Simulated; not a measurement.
HgPd: changes ranked by their effect on the pressure

```yaml
crystal:
  lattice:
    - [3.02995, 0.00000, 0.00000]
    - [0.00000, 3.02995, 0.00000]
    - [0.00000, 0.00000, 3.69200]
  atoms:
    - { symbol: Hg, position: [0.00000, 0.00000, 0.00000] }
    - { symbol: Pd, position: [0.50000, 0.50000, 0.50000] }
```

Atom numbers follow the list: Hg1, Pd2.

The geometry is COD entry 1537801, unchecked; take it as a test cell.

Spin polarisation is left out, and whether a magnetic state lies lower isn't shown here.

Theory: DFT, PBE, all-electron LAPW, scalar-relativistic.

Numerical set-up: a Γ-centred 12×12×10 k mesh, Fermi–Dirac smearing of 0.05 eV, basis error target 0.5 meV/atom, no spin polarisation.

Spin–orbit coupling is off unless a change turns it on.

In this reference run the pressure is 8.2 GPa (positive in compression). Each change below is made alone, on the same k mesh, with fractional coordinates held unless an atom is moved; x, y and z are the Cartesian axes.

Q: One change shifts the pressure by +5.4 GPa. Which?
A. volume scaled by 1.03
B. functional lda
C. spin-orbit coupling on
D. no relativity
E. functional pbesol
F. volume scaled by 0.97

A: F. The others give: functional lda, -12.8 GPa; volume scaled by 1.03, -4.4 GPa; spin-orbit coupling on, -1.0 GPa; no relativity, +14.7 GPa; functional pbesol, -8.2 GPa.

Run times: 7 timed runs behind this (inputs of 2 atoms) took 69 s to 15 min of wall time each (median 85 s), on one thread (processor not recorded). The program was a development build.
